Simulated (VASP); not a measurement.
Write the native input for VASP 6.6.1 that does the following.

* Task: single point
* Functional: PBE
* Potentials or basis: VASP PAW PBE potentials, release 64 (Dy, N)
* Cutoff: 520 eV
* k mesh: 9 × 9 × 9
* Occupations: gaussian, width 0.024 eV
* Spin: collinear spin, ferromagnetic start
* Starting moments: [5.0, 0.0] μB
* Further INCAR settings: ALGO = Normal; EDIFF = 1e-07

The structure of DyN lies in POSCAR:

```
DyN
1.0
    0.0000000000      2.4525000000      2.4525000000
    2.4525000000      0.0000000000      2.4525000000
    2.4525000000      2.4525000000      0.0000000000
Dy N
1 1
Direct
    0.0000000000      0.0000000000      0.0000000000
    0.5000000000      0.5000000000      0.5000000000
```

One way to write it, as run:

INCAR

```
ALGO = Normal
EDIFF = 1E-7
ENCUT = 520
GGA = PE
ISIF = 2
ISMEAR = 0
ISPIN = 2
LASPH = T
LCHARG = F
LMAXMIX = 6
LORBIT = 11
LREAL = F
LWAVE = F
MAGMOM = 5 0
NELM = 120
PREC = Accurate
SIGMA = 0.024
```

KPOINTS

```
k-points
0
Gamma
  9 9 9
```

Potentials or basis: VASP PAW PBE potentials, release 64 (Dy, N).

The run is started by

```bash
$ cat potpaw_PBE.64/Dy/POTCAR potpaw_PBE.64/N/POTCAR > POTCAR
$ mpirun -np 1 vasp_std > vasp.out
```

It gave:

```
Pressure                                              : -1.3 GPa
Band gap on the k mesh                                : none (metal or under the smearing width)
Net moment                                            : 5.02 μB per cell
Site moments                                          : Dy +4.84; N +0.04 μB
Valence electrons inside the program's atomic spheres : Dy 17.75; N 3.64
```

Caveat: the magnetic or orbital state may not be the lowest; spin-orbit coupling is left out, which moves the levels of the heavy elements; without U or exact exchange the f levels are misplaced, which can close gaps and shift moments and volumes.

It took 87 s on 1 thread of Intel(R) Xeon(R) 6975P-C (Granite Rapids), with other jobs on the host, peak memory 0.21 GiB.
